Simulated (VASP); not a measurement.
# AlPt (P2_13) in VASP: further runs

One crystal, AlPt, is run at these levels: PBE; tasks: band structure.

Everything below comes from runs of VASP 6.6.1. Logs are shortened: lines on timing, memory, paths and dates and some standing lists are left out, and cuts for length are marked.

## Step 1: Starting point

It takes space group P2_13 (No. 198, cubic). Conventional cell: a = 4.879 Å, b = 4.879 Å, c = 4.879 Å, α = 90.00°, β = 90.00°, γ = 90.00°. Pt (site symmetry 3) is surrounded by 7 Al at 2.60 to 2.63 Å. Al (site symmetry 3) has 7 Pt at 2.60 to 2.63 Å as nearest neighbours.

The cell is a database's computed one.

## Step 2: Band structure, PBE

File POSCAR:

```
AlPt
1.0
    4.8789320700      0.0000000000      0.0000000000
    0.0000000000      4.8789320700      0.0000000000
    0.0000000000      0.0000000000      4.8789320700
Pt Al
4 4
Direct
    0.8449369400      0.6550630600      0.3449369400
    0.6550630600      0.3449369400      0.8449369400
    0.3449369400      0.8449369400      0.6550630600
    0.1550630600      0.1550630600      0.1550630600
    0.1559679000      0.3440321000      0.6559679000
    0.3440321000      0.6559679000      0.1559679000
    0.6559679000      0.1559679000      0.3440321000
    0.8440321000      0.8440321000      0.8440321000
```

File INCAR.step1:

```
SYSTEM = AlPt
PREC = Accurate
ENCUT = 600
EDIFF = 1E-7
ISMEAR = -1
SIGMA = 0.05
LREAL = .False.
LASPH = .True.
NELM = 100
ALGO = Fast
ISIF = 2
LWAVE = .False.
LCHARG = .True.
LMAXMIX = 4
GGA = PE
```

File KPOINTS.step1:

```
regular mesh
0
Gamma
  5 5 5
  0 0 0
```

File INCAR.step2:

```
SYSTEM = AlPt
PREC = Accurate
ENCUT = 600
EDIFF = 1E-7
ISMEAR = 0
SIGMA = 0.05
LREAL = .False.
LASPH = .True.
NELM = 100
ALGO = Fast
ISIF = 2
LWAVE = .False.
LCHARG = .False.
LMAXMIX = 4
GGA = PE
ICHARG = 11
```

File KPOINTS.step2:

```
path GXMGRX,MR
10
line-mode
reciprocal
 0.0000000000  0.0000000000  0.0000000000  G
 0.0000000000  0.5000000000  0.0000000000  X

 0.0000000000  0.5000000000  0.0000000000  X
 0.5000000000  0.5000000000  0.0000000000  M

 0.5000000000  0.5000000000  0.0000000000  M
 0.0000000000  0.0000000000  0.0000000000  G

 0.0000000000  0.0000000000  0.0000000000  G
 0.5000000000  0.5000000000  0.5000000000  R

 0.5000000000  0.5000000000  0.5000000000  R
 0.0000000000  0.5000000000  0.0000000000  X

 0.5000000000  0.5000000000  0.0000000000  M
 0.5000000000  0.5000000000  0.5000000000  R
```

Potentials or basis: VASP PAW PBE potentials, release 64 (Pt, Al).

On the command line:

```
cat potpaw_PBE.64/Pt/POTCAR potpaw_PBE.64/Al/POTCAR > POTCAR
cp INCAR.step1 INCAR
cp KPOINTS.step1 KPOINTS
mpirun -np 1 vasp_std > vasp.out
cp INCAR.step2 INCAR
cp KPOINTS.step2 KPOINTS
mpirun -np 1 vasp_std > vasp.out
```

OUTCAR:

```text
SYSTEM = AlPt
   PREC = Accurate
   ENCUT = 600
   EDIFF = 1E-7
   ISMEAR = 0
   LREAL = .False.
   LASPH = .True.
   NELM = 100
   ISIF = 2
   GGA = PE
   ICHARG = 11

 ion  position               nearest neighbor table
   1  0.845  0.655  0.345-   6 2.60   7 2.60   8 2.60   7 2.61   8 2.61   6 2.61   5 2.63   2 3.02
                             2 3.02   3 3.02   4 3.02   3 3.02   4 3.02
   2  0.655  0.345  0.845-   5 2.60   7 2.60   8 2.60   5 2.61   7 2.61   8 2.61   6 2.63   1 3.02
                             1 3.02   3 3.02   3 3.02   4 3.02   4 3.02
   3  0.345  0.845  0.655-   5 2.60   6 2.60   8 2.60   6 2.61   5 2.61   8 2.61   7 2.63   1 3.02
                             4 3.02   2 3.02   2 3.02   1 3.02   4 3.02
   4  0.155  0.155  0.155-   5 2.60   6 2.60   7 2.60   7 2.61   6 2.61   5 2.61   8 2.63   2 3.02
                             3 3.02   1 3.02   3 3.02   1 3.02   2 3.02
   5  0.156  0.344  0.656-   2 2.60   3 2.60   4 2.60   3 2.61   4 2.61   2 2.61   1 2.63   8 3.02
                             6 3.02   6 3.02   8 3.02   7 3.02   7 3.02
   6  0.344  0.656  0.156-   1 2.60   3 2.60   4 2.60   1 2.61   3 2.61   4 2.61   2 2.63   8 3.02
                             5 3.02   5 3.02   7 3.02   7 3.02   8 3.02
   7  0.656  0.156  0.344-   1 2.60   2 2.60   4 2.60   2 2.61   1 2.61   4 2.61   3 2.63   8 3.02
                             8 3.02   5 3.02   6 3.02   6 3.02   5 3.02
   8  0.844  0.844  0.844-   1 2.60   2 2.60   3 2.60   3 2.61   2 2.61   1 2.61   4 2.63   5 3.02
                             6 3.02   7 3.02   7 3.02   5 3.02   6 3.02

  LATTYP: Found a simple cubic cell.
 ALAT       =     4.8789320700

  Lattice vectors:

 A1 = (   4.8789320700,   0.0000000000,   0.0000000000)
 A2 = (   0.0000000000,   4.8789320700,   0.0000000000)
 A3 = (   0.0000000000,   0.0000000000,   4.8789320700)

Analysis of symmetry for initial positions (statically):
=====================================================================
 Subroutine PRICEL returns:
 Original cell was already a primitive cell.

 Routine SETGRP: Setting up the symmetry group for a
 simple cubic supercell.

 Subroutine GETGRP returns: Found 12 space group operations
 (whereof  3 operations were pure point group operations)
 out of a pool of 48 trial point group operations.

The static configuration has the point symmetry C_3 .
 The point group associated with its full space group is T   .

Analysis of symmetry for dynamics (positions and initial velocities):
=====================================================================
 Subroutine PRICEL returns:
 Original cell was already a primitive cell.

 Routine SETGRP: Setting up the symmetry group for a
 simple cubic supercell.

 Subroutine GETGRP returns: Found 12 space group operations
 (whereof  3 operations were pure point group operations)
 out of a pool of 48 trial point group operations.

The dynamic configuration has the point symmetry C_3 .
[... 111 lines left out ...]
   TEBEG  =    0.0;   TEEND  =   0.0 temperature during run
   PSTRESS=    0.0 pullay stress
   NELECT =      52.0000    total number of electrons
   NUPDOWN=      -1.0000    fix difference up-down
   EMIN   =  10.00;   EMAX   =-10.00  energy-range for DOS
   EFERMI =   0.00;   METHOD = LEGACY
   ISMEAR =     0;   SIGMA  =   0.05  broadening in eV -4-tet -1-fermi 0-gaus
   EFERMI_NEDOS =   21; number of points for ismear=-14 and -15
   IALGO  =     68    algorithm
   IMIX   =      4    mixing-type and parameters
     AMIX     =   0.40;   BMIX     =  1.00
     AMIX_MAG =   1.60;   BMIX_MAG =  1.00
  volume/ion in A,a.u.               =      14.52        97.97
  Fermi-wavevector in a.u.,A,eV,Ry     =   1.252423  2.366737 21.341614  1.568564
  Thomas-Fermi vector in A             =   2.386324
   LORBIT       =      0    0 simple, 1 ext, 2 COOP (PROOUT), +10 PAW based schemes
   GGA     = PE    functional components
   LHFCALC =     F    Hartree Fock is set to
   AEXX    =    0.0000 exact exchange contribution
   IVDW    =     0    specifies the selected vdW correction
   LEPSILON=     F    determine dielectric tensor
   LRPA    =     F    only Hartree local field effects (RPA)
 non-spin polarized calculation
 RMM-DIIS sequential band-by-band and
 Gauss-broadening in eV      SIGMA  =   0.05
  energy-cutoff  :      600.00
  volume of cell :      116.14
 maximum number of plane-waves:      3912
 NGX is ok and might be reduce to    40

 number of electron      52.0000008 magnetization

 Free energy of the ion-electron system (eV)
  ---------------------------------------------------
  ext. energy  EPLUGINS =         0.00000000
  ---------------------------------------------------
  free energy    TOTEN  =       -47.77867855 eV

  energy without entropy =      -47.77567959  energy(sigma->0) =      -47.77717907

 E-fermi :  10.4380     XC(G=0): -12.1640

 val. band max:       10.4030734985   @ k =   0.1111   0.1111   0.0000
 cond. band min:      10.4479116930   @ k =   0.5000   0.5000   0.1111
 fundamental gap:      0.0448381944
 Fermi energy:        10.4379879287

 k-point     1 :       0.0000    0.0000    0.0000
  band No.  band energies     occupation
      1      -0.6854      2.00000
      2       3.6082      2.00000
      3       3.6082      2.00000
      4       3.6082      2.00000
      5       5.0882      2.00000
      6       5.0882      2.00000
[... 805 lines left out ...]
     30      13.7890      0.00000
     31      14.1917      0.00000

 [... further k-points ...]
[... 5 lines left out ...]
  --------------------------------------------------------------------------------------
  -------------------------------------------------------------------------------------
  Total        6.3970013      6.3970013      6.3970013     -0.0000000     -0.0000000     -0.0000000
  in kB       88.2495919     88.2495919     88.2495919     -0.0000000     -0.0000000     -0.0000000
  external PRESSURE =      88.2495919 kB  Pullay stress =       0.0000000 kB

 VOLUME and BASIS-vectors are now :
 -----------------------------------------------------------------------------
  energy-cutoff  :      600.00
  volume of cell :      116.14
      direct lattice vectors                 reciprocal lattice vectors
     4.878932070  0.000000000  0.000000000     0.204962886  0.000000000  0.000000000
     0.000000000  4.878932070  0.000000000     0.000000000  0.204962886  0.000000000
     0.000000000  0.000000000  4.878932070     0.000000000  0.000000000  0.204962886

 POSITION                                       TOTAL-FORCE (eV/Angst)
 -----------------------------------------------------------------------------------
      4.12239      3.19601      1.68292        -0.067219      0.067219     -0.067219
      3.19601      1.68292      4.12239         0.067219     -0.067219     -0.067219
      1.68292      4.12239      3.19601        -0.067219     -0.067219      0.067219
      0.75654      0.75654      0.75654         0.067219      0.067219      0.067219
      0.76096      1.67851      3.20042        -0.025026      0.025026     -0.025026
      1.67851      3.20042      0.76096         0.025026     -0.025026     -0.025026
      3.20042      0.76096      1.67851        -0.025026     -0.025026      0.025026
      4.11798      4.11798      4.11798         0.025026      0.025026      0.025026
 -----------------------------------------------------------------------------------
    total drift:                               -0.000000     -0.000000      0.000000

  FREE ENERGIE OF THE ION-ELECTRON SYSTEM (eV)
  ---------------------------------------------------
  free  energy   TOTEN  =       -47.7786785496 eV

  energy  without entropy=      -47.7756795920  energy(sigma->0) =      -47.77717907
```

OUTCAR.step1:

```text
SYSTEM = AlPt
   PREC = Accurate
   ENCUT = 600
   EDIFF = 1E-7
   ISMEAR = -1
   LREAL = .False.
   LASPH = .True.
[... 614 lines left out ...]
      1.67851      3.20042      0.76096         0.014418     -0.014418     -0.014418
      3.20042      0.76096      1.67851        -0.014418     -0.014418      0.014418
      4.11798      4.11798      4.11798         0.014418      0.014418      0.014418
 -----------------------------------------------------------------------------------
    total drift:                               -0.000000     -0.000000      0.000000

  FREE ENERGIE OF THE ION-ELECTRON SYSTEM (eV)
  ---------------------------------------------------
  free  energy   TOTEN  =       -47.6642295711 eV

  energy  without entropy=      -47.6527346746  energy(sigma->0) =      -47.65848212
```

Wall time 3.8 min (1 thread of Intel Xeon Platinum 8488C (Sapphire Rapids), shared host); peak memory 0.36 GiB.

Results:

* Band gap along the path: none (metal or under the smearing width)

Levels at the corners of the path, in eV from the Fermi level:
| point | band 23 | band 24 | band 25 | band 26 | band 27 | band 28 | band 29 | band 30 |
| --- | --- | --- | --- | --- | --- | --- | --- | --- |
| Γ | -1.77 | -1.77 | -0.26 | -0.26 | -0.26 | 4.15 | 4.15 | 4.16 |
| X | -1.54 | -1.54 | -0.71 | -0.71 | 1.20 | 1.20 | 2.67 | 2.67 |
| X | -1.54 | -1.54 | -0.71 | -0.71 | 1.20 | 1.20 | 2.67 | 2.67 |
| M | -2.22 | -2.22 | 0.33 | 0.33 | 1.26 | 1.26 | 2.76 | 2.77 |
| M | -2.22 | -2.22 | 0.33 | 0.33 | 1.26 | 1.26 | 2.76 | 2.77 |
| Γ | -1.77 | -1.77 | -0.26 | -0.26 | -0.26 | 4.15 | 4.15 | 4.24 |
| Γ | -1.77 | -1.77 | -0.26 | -0.26 | -0.26 | 4.15 | 4.15 | 4.16 |
| R | -2.52 | -2.52 | -0.84 | -0.84 | -0.84 | -0.84 | 6.48 | 6.48 |
| R | -2.52 | -2.52 | -0.84 | -0.84 | -0.84 | -0.84 | 6.48 | 6.48 |
| X | -1.54 | -1.54 | -0.71 | -0.71 | 1.20 | 1.20 | 2.67 | 2.67 |
| M | -2.22 | -2.22 | 0.33 | 0.33 | 1.26 | 1.26 | 2.76 | 2.77 |
| R | -2.52 | -2.52 | -0.84 | -0.84 | -0.84 | -0.84 | 6.48 | 6.48 |

Caveat: the log is that of the step along the path at fixed density, whose energy, stress, charges and moments have no meaning; spin-orbit coupling is left out, which moves the levels of the heavy elements.

[end of part 1 of 4]
